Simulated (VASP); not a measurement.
CeSi2Pd2, 5 atoms in the cell. Symmetry: I4/mmm, No. 139, tetragonal system. The conventional cell has a = 4.236 Å, b = 4.236 Å, c = 9.906 Å, α = 90.00°, β = 90.00°, γ = 90.00°. Ce (site symmetry 4/mmm) has 8 Si at 3.22 Å and 8 Pd at 3.26 Å as nearest neighbours. Pd (site symmetry -4m2) is surrounded by 4 Si at 2.48 Å. Si (site symmetry 4mm) has 1 Si at 2.36 Å and 4 Pd at 2.48 Å as nearest neighbours. The cell is a database's computed one.

- Program: VASP 6.6.1
- Task: single point
- Functional: PBE
- Potentials or basis: VASP PAW PBE potentials, release 64 (Ce, Pd, Si)
- Cutoff: 520 eV
- k mesh: 9 × 9 × 9
- Occupations: gaussian, width 0.012 eV
- Spin: collinear spin, ferromagnetic start
- Starting moments: [1.0, 0.0, 0.0, 0.0, 0.0] μB
- Further INCAR settings: ALGO = Fast; EDIFF = 1e-06; NBANDS = 32

Potentials or basis: VASP PAW PBE potentials, release 64 (Ce, Pd, Si).

Run with:

```bash
$ cat potpaw_PBE.64/Ce/POTCAR potpaw_PBE.64/Pd/POTCAR potpaw_PBE.64/Si/POTCAR > POTCAR
$ mpirun -np 1 vasp_std > vasp.out
```

Hardware: 1 thread of AMD EPYC 9R45 (Zen 5) (shared host).

**Question.** Estimate the wall time of this run.

**Answer.** Run time: 24 min on 1 thread of AMD EPYC 9R45 (Zen 5), with other jobs on the host, peak memory 0.64 GiB. Counts: scf iterations 32, k points 75.
